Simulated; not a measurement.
**Run times of several calculations on NbPO₅**

Cell: 14 atoms, space group P4/n, a = 6.404 Å, b = 6.404 Å, c = 4.117 Å, α = 90.00°, β = 90.00°, γ = 90.00°.

All runs are DFT with the program on 1 thread of Arm Neoverse V2 (aarch64; 8 cores open to the job, memory cap 2.5 GiB, no GPU), a shared host.

Q: Rank the runs by wall time, shortest first.
A. single point at relaxed positions, r2SCAN, 500 eV, 4×4×6 k-points, smearing 0.02 eV
B. relaxation of the ions, PBE, 420 eV, 4×4×6 k-points, smearing 0.02 eV
C. single point, PBE, 420 eV, 4×4×6 k-points, smearing 0.02 eV

A: C (24 s, 0.54 GiB), A (36 s, 0.83 GiB), B (1.7 min, 0.53 GiB).
